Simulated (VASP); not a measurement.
Crystal: ScGe.

```
Ge Sc
1.0
     2.00485   -5.05084    0.00000
     2.00485    5.05084    0.00000
     0.00000    0.00000    3.77495
Ge Sc
2 2
Direct
  0.41049 0.58951 0.75000
  0.58951 0.41049 0.25000
  0.13699 0.86301 0.75000
  0.86301 0.13699 0.25000
```

The cell comes from a database or a generator and needn't be the stable form of this composition.

| Quantity | Value |
| --- | --- |
| Program | VASP 6.6.1 |
| Task | single point |
| Functional | PBE |
| Potentials or basis | VASP PAW PBE potentials, release 64 (Ge_d, Sc_sv) |
| Cutoff | 520 eV |
| k mesh | 7 × 7 × 7 |
| Occupations | fermi-dirac, width 0.05 eV |
| Spin | no spin polarisation |

On this cell: pressure 1.1 GPa; largest force 0.066 eV/Å; band gap on the k mesh none (metal or under the smearing width).

The same run follows on a disturbed copy (atoms moved at random, drawn with an rms of 0.05 Å):

```xyz
4
Lattice="2.0048 -5.0508 0.0000 2.0048 5.0508 0.0000 0.0000 0.0000 3.7750" Properties=species:S:1:pos:R:3 pbc="T T T"
Ge    1.9935    0.9253    2.8468
Ge    2.0106   -0.9548    0.9052
Sc    2.0003    3.6485    2.7954
Sc    2.0081   -3.7103    0.9633
```

**Question.** What does the disturbed cell give?

**Answer.** The energy (extrapolated to zero smearing) moves by +4.2 meV/atom; pressure 1.2 GPa; largest force 0.402 eV/Å; band gap on the k mesh none (metal or under the smearing width).

Forces in eV/Å, atoms in the order of the input:
```
Ge   0.090 -0.371 -0.127
Ge  -0.058  0.212  0.168
Sc   0.062  0.156  0.095
Sc  -0.093  0.003 -0.136
```

Stress tensor (GPa, compression positive):
```
 1.19 -0.11  0.01
-0.11  0.90 -0.62
 0.01 -0.62  1.50
```

Of two timed runs behind this (PBE single point; inputs of 4 atoms), the shorter took 1.8 min of wall time and the longer 5 min, on one MPI rank of AMD EPYC 9R45 (Zen 5). Launch command: `mpirun -np 1 vasp_std > vasp.out`. The hosts were shared, so the times are rough.
